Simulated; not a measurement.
## NaHg2, one cell by several methods

```yaml
crystal:
  lattice:
    - [5.02900, 0.00000, 0.00000]
    - [-2.51450, 4.35524, 0.00000]
    - [0.00000, 0.00000, 3.23040]
  atoms:
    - { symbol: Na, position: [0.00000, 0.00000, 0.00000] }
    - { symbol: Hg, position: [0.33333, 0.66667, 0.50000] }
    - { symbol: Hg, position: [0.66667, 0.33333, 0.50000] }
```

Atoms are numbered in the order listed.

The cell is COD entry 2310236, as deposited and not checked against the literature; nothing was relaxed.

No spin–orbit coupling, which matters for the heavy atoms here.

Methods: DFT, PBE, PAW with the program's default frozen-core files, scalar-relativistic; DFT, PBE, all-electron LAPW, scalar-relativistic.

For PAW: a Γ-centred 8×8×10 k mesh, Fermi–Dirac smearing of 0.05 eV, cutoff 420 eV, no spin polarisation. LAPW targets a basis error of 1 meV/atom. The runs share mesh, smearing and spin set-up. Plane-wave (PAW) pressures include the program's estimate of the Pulay term.

Stress and pressure are positive in compression.

Levels count from the Fermi level.

| quantity | PAW | LAPW |
| --- | --- | --- |
| pressure (GPa) | 2.84 | 2.84 |
| stress xx (GPa) | 3.11 | 3.11 |
| stress zz (GPa) | 2.31 | 2.31 |
| highest filled level at M (eV) | -0.644 | -0.644 |
| lowest empty level at M (eV) | 1.067 | 1.067 |
| highest filled level at H (eV) | -2.372 | -2.372 |
| lowest empty level at H (eV) | 0.103 | 0.104 |
| highest filled level at K (eV) | -2.521 | -2.522 |
| lowest empty level at K (eV) | 4.792 | 4.792 |

Of two timed runs behind this (inputs of 3 atoms), the shorter needed 24 s of wall time and the longer 1.8 min, on one thread (processor not recorded). Launch command: `dft run input.yaml --threads 1 --pin off --max-ram 3072MiB --backend cpu --events-out ev --progress --plain --runs-dir out`. The program was a development build.
